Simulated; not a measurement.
The calculation used DFT PBE, scalar-relativistic, plane waves, PAW. Settings: cutoff 420 eV, Γ-centred meshes spaced at most about 0.3 Å⁻¹, and about 0.25 Å⁻¹ or finer for metals (2π included), Gaussian smearing. No spin polarisation.

These are static total energies at zero pressure.

Problem. Order these relaxed structures of NbH2 by energy, lowest first, with the energy over the lowest of them.
1.

```xyz
3
Lattice="1.5073 -2.3574 0.0000 1.5073 2.3574 0.0000 0.0000 0.0000 3.6536" Properties=species:S:1:pos:R:3 pbc="T T T"
Nb    0.0000    0.0000    0.0000
H     1.5073    0.0000    1.8268
H     0.0000    0.0000    1.8268
```

2.

```xyz
3
Lattice="0.0000 2.2800 2.2800 2.2800 0.0000 2.2800 2.2800 2.2800 0.0000" Properties=species:S:1:pos:R:3 pbc="T T T"
Nb    0.0000    0.0000    0.0000
H     1.1400    1.1400    1.1400
H     3.4200    3.4200    3.4200
```

3.

```xyz
3
Lattice="1.4321 0.8268 5.3410 -1.4321 0.8268 5.3410 0.0000 -1.6536 5.3410" Properties=species:S:1:pos:R:3 pbc="T T T"
Nb    0.0000    0.0000    0.0005
H     0.0000    0.0000    4.1420
H     0.0000    0.0000    6.5400
```

4.

```xyz
6
Lattice="-1.3750 2.5035 3.9538 1.3750 -2.5035 3.9538 1.3750 2.5035 -3.9538" Properties=species:S:1:pos:R:3 pbc="T T T"
Nb    1.3750    1.2518   -0.5880
Nb    0.0000    1.2518    4.5417
H     0.0000    0.1296    1.0260
H     0.0000    2.3739    1.0260
H     1.3750    0.1296    2.9278
H     1.3750    2.3739    2.9278
```

Solution. 2 (0 meV/atom), 4 (407 meV/atom), 3 (436 meV/atom), 1 (800 meV/atom). Forms: cell 2 fluorite type, Fm-3m; cell 4 Imma; cell 3 3R molybdenite type, R3m; cell 1 Cmmm. Counting H atoms around Nb (those within 1.25 times the shortest such distance or 1.15 times the sum of covalent radii, 1.27 where that leaves under three; a plus sign parts nearer from farther groups): cell 2 has Nb 8; cell 4 has Nb 4+4; cell 3 has Nb 6; cell 1 has Nb 2+4. Origin: cell 1, cell 3 and cell 4, invented; cell 2, reached from a cell as deposited in COD, among other starts.

For metals, differences of a few meV/atom aren't resolved. Weakly bound directions are ill-defined at this level, which has no dispersion term (R3m), and this can change margins and order among such cells. With hydrogen, zero-point motion can shift such differences by 10 meV/atom or more. Cells relaxed within their symmetry can be saddle points. Some types were kept out of the candidates beforehand, so the set may lack a known form.
